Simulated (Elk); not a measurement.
**Momentum density of Au (Fm-3m)**

```yaml
crystal:
  lattice:
    - [0.00000, 2.03500, 2.03500]
    - [2.03500, 0.00000, 2.03500]
    - [2.03500, 2.03500, 0.00000]
  atoms:
    - { symbol: Au, position: [0.00000, 0.00000, 0.00000] }
```

Computed, not measured; unless marked otherwise by PBEsol, all-electron APW+lo in Elk 11.2.3 with local patches, scalar-relativistic. k mesh 12×12×12, Fermi-Dirac smearing of 0.027 eV, RKmax 7.5. Cell and positions are as listed in the database, not relaxed.

The momentum density of the 31 electrons in bands (cores left out) is summed up to 8 bohr⁻¹ and integrated over planes: J(p) = ∬ ρ(p) d²p⊥, in electrons a cell per bohr⁻¹, impulse approximation, no correlation correction.

**Question.** What are the directional profiles (Cartesian directions)?

**Answer.** 

```csv
p (bohr⁻¹),J[100],J[110],J[111]
0.00,6.021,6.013,5.978
0.25,5.893,5.854,5.873
0.50,5.436,5.415,5.422
0.75,4.798,4.778,4.810
1.00,4.242,4.341,4.256
1.25,3.700,3.761,3.695
1.50,3.018,3.035,3.051
1.75,2.410,2.333,2.426
2.00,1.933,1.860,1.885
2.25,1.501,1.535,1.510
2.50,1.216,1.240,1.217
2.75,1.003,1.022,1.004
3.00,0.852,0.839,0.850
3.25,0.751,0.743,0.750
3.50,0.680,0.680,0.679
3.75,0.629,0.628,0.628
4.00,0.588,0.587,0.587
```

**Question.** How many electrons have |p| along the first direction under 4 bohr⁻¹?

**Answer.** Twice the area under J[100] is 20.68 (the cutoff trims the planes, and the coarse grid in p adds an error of a per cent or so) of 31; the rest lies at higher momentum, in the tails that orthogonality to the cores and any tightly bound shells give, or beyond the cutoff.

Known limits: no spin-orbit coupling on heavy atoms; an audit marked the listed cell as up to 0.3 per cent off later refinements; this read-out of Elk was held against a second program or published values on a few crystals only; momentum cutoff trims the tails of tight shells; anisotropy of a metal carries mesh noise.

Timing: the Elk run behind this needed 46 s of wall time on one thread of Arm Neoverse V1. Launch command: `OMP_NUM_THREADS=1 elk`. The host was shared, so the time is rough.
